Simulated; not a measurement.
MnNi3:

```
Ni Mn
1.0
     3.59300    0.00000    0.00000
     0.00000    3.59300    0.00000
     0.00000    0.00000    3.59300
Ni Mn
3 1
Direct
  0.50000 0.50000 0.00000
  0.50000 0.00000 0.50000
  0.00000 0.50000 0.50000
  0.00000 0.00000 0.00000
```

```yaml
Program: an electronic-structure code
Task: relaxation of cell and atoms
Functional: PBEsol
Potentials_or_basis: built-in PAW
Cutoff: "420 eV (not typed: the program's choice for these potentials)"
k_mesh: 7 × 7 × 7
Occupations: fermi-dirac, width 0.05 eV
Spin: collinear spin, ferromagnetic start
Starting_moments: "[1.0, 1.0, 1.0, 4.0] μB"
```

At the start: volume 11.60 Å³/atom.

How do energy, volume and symmetry change on relaxing?

It ends after 6 steps and the volume is 10.75 Å³/atom (-7.3 %); space group Pm-3m (No. 221, to 0.05 Å); moment 4.51 μB per cell.

Step by step:
```tsv
step	energy change (eV)	largest force (eV/Å)	volume (Å³)
1	0.0000	0.0000	46.38
2	-0.1201	0.0000	44.43
3	-0.1488	0.0000	42.76
4	-0.1496	0.0000	43.01
5	-0.1496	0.0000	43.00
6	-0.1483	0.0000	43.00
```

Final structure:
```
CELL_PARAMETERS angstrom
3.50332 0.00000 0.00000
0.00000 3.50332 0.00000
0.00000 0.00000 3.50332
ATOMIC_POSITIONS crystal
Ni 0.50000 0.50000 0.00000
Ni 0.50000 0.00000 0.50000
Ni 0.00000 0.50000 0.50000
Mn 0.00000 0.00000 0.00000
```

Caveat: the plane-wave basis is chosen anew once the cell has moved, so the energies of steps on either side of that aren't comparable; the PAW data sets come from PBE, with cores solved anew for the run's functional, which leaves a small shift of forces and pressure.

The PBEsol cell relaxation behind this (4 atoms in its input) took 25 s (wall time) on 2 threads of Arm Neoverse V2, with a peak memory of 0.39 GiB. Launch command: `dft run input.yaml --threads 2 --pin off --max-ram 5632MiB --backend cpu --events-out ev --progress --plain --runs-dir out`. The host was shared, and the program was a development build.
